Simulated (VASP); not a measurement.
Crystal: HfB.

```
Hf B
1.0
     0.17389   -2.30690   -1.96787
     0.04005    2.45466   -2.11563
     5.01493   -0.13384   -0.21393
Hf B
2 2
Direct
  0.49947 0.50203 0.99768
  0.00431 0.99617 0.50036
  0.49553 0.50163 0.50236
  0.00069 0.00017 0.99960
```

The cell isn't the ideal one: cell sheared at random, sigma 0.06, atoms nudged by 0.01 Å.

| Property | Result |
| --- | --- |
| Program | VASP 6.6.1 |
| Task | relaxation of cell and atoms |
| Functional | r2SCAN |
| Potentials or basis | VASP PAW PBE potentials, release 64 (Hf_pv, B) |
| Cutoff | 600 eV |
| k mesh | 7 × 6 × 5 |
| Occupations | gaussian, width 0.05 eV |
| Spin | no spin polarisation |

At the start: pressure 42.1 GPa; volume 12.14 Å³/atom.

**Question.** Where does the relaxation end?

**Answer.** Over 15 steps the energy falls by 689.9 meV/atom and the volume is 14.02 Å³/atom (+15.6 %); space group Fm-3m (No. 225, to 0.05 Å).

The path:
| step | energy change (eV) | largest force (eV/Å) | pressure (GPa) | volume (Å³) |
| --- | --- | --- | --- | --- |
| 1 | 0.0000 | 0.3249 | 42.07 | 48.55 |
| 2 | -0.7886 | 0.0882 | -26.73 | 72.73 |
| 3 | -2.4250 | 0.1447 | -9.84 | 59.96 |
| 4 | -2.4352 | 0.1502 | -8.19 | 59.33 |
| 5 | -2.4362 | 0.1525 | -7.57 | 59.11 |
| 6 | -2.6803 | 0.1370 | 3.60 | 55.05 |
| 7 | -2.6940 | 0.1442 | 1.14 | 55.75 |
| 8 | -2.7474 | 0.0313 | 0.61 | 55.90 |
| 9 | -2.7553 | 0.0540 | 0.44 | 55.95 |
| 10 | -2.7556 | 0.0648 | 0.41 | 55.96 |
| 11 | -2.7588 | 0.0096 | -0.50 | 56.24 |
| 12 | -2.7592 | 0.0203 | -0.28 | 56.17 |
| 13 | -2.7595 | 0.0056 | 0.22 | 56.01 |
| 14 | -2.7595 | 0.0055 | 0.14 | 56.04 |
| 15 | -2.7596 | 0.0035 | -0.06 | 56.10 |

Final structure:
```
CELL_PARAMETERS angstrom
-0.01104 -2.41131 -2.40277
-0.00808 2.41782 -2.42686
4.81067 -0.00310 -0.01900
ATOMIC_POSITIONS crystal
Hf 0.50002 0.50008 0.99999
Hf 0.99998 0.99991 0.50001
B 0.49993 0.49993 0.50003
B 0.00007 0.00008 0.99997
```

Caveat: the volume moved by over 15 % at a fixed basis, so the end points are rough; the PAW data sets were made with another functional, which shifts forces and pressure a little.

The r2SCAN cell relaxation behind this (4 atoms in its input) took 43 min of wall time on one MPI rank of Intel Xeon Platinum 8259CL (Skylake/Cascade Lake). The command was `mpirun -np 1 vasp_std > vasp.out`. The host was shared, so the time is rough.
